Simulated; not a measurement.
# SrCd: all-electron results

```
CELL_PARAMETERS angstrom
4.00300 0.00000 0.00000
0.00000 4.00300 0.00000
0.00000 0.00000 4.00300
ATOMIC_POSITIONS crystal
Sr 0.50000 0.50000 0.50000
Cd 0.00000 0.00000 0.00000
```

Atoms are numbered in the order listed.

The conventional cell has a = 4.003 Å, b = 4.003 Å, c = 4.003 Å, α = 90.00°, β = 90.00°, γ = 90.00°. Sr (atom 1) has 8 Cd at 3.47 Å as nearest neighbours. Cd (atom 2) is surrounded by 8 Sr at 3.47 Å.

The cell is COD entry 2310286, as deposited and not checked against the literature; nothing was relaxed.

Methods: DFT, PBE, all-electron LAPW, scalar-relativistic; DFT, PBE, PAW with the program's default frozen-core files, scalar-relativistic.

For LAPW: a Γ-centred 10×10×10 k mesh, Fermi–Dirac smearing of 0.08 eV, basis error target 0.5 meV/atom, no spin polarisation. PAW takes a cutoff of 420 eV at this cell. The runs share mesh, smearing and spin set-up. Values come from LAPW unless marked.

| Quantity | Value |
| --- | --- |
| Bader charges (from the PAW run) | Sr1 +1.15, Cd2 -1.15 e |
| Volume per atom | 32.07 Å³ |

(1) Give the computed value. Density of states at the Fermi level (0.2 eV bin).

(2) Predict this quantity. Löwdin charges (with 1.08 e of the cell spilling out of the atomic basis, so their sizes and signs hang on that basis).

(3) Give the computed value. Band gap.

(4) Predict this quantity. Pressure at this cell.

Answers

(1) 1.32 states/eV per cell.

(2) Sr1 0.74, Cd2 0.33 e.

(3) none: bands cross the Fermi level, a metal.

(4) 1.42 GPa.

Of two timed runs behind this (inputs of 2 atoms), the shorter took 15 s of wall time and the longer 27 s, on one thread (processor not recorded). Launch command: `dft run input.yaml --threads 1 --pin off --max-ram 2048MiB --backend cpu --events-out ev --progress --plain --runs-dir out`. The program was a development build.
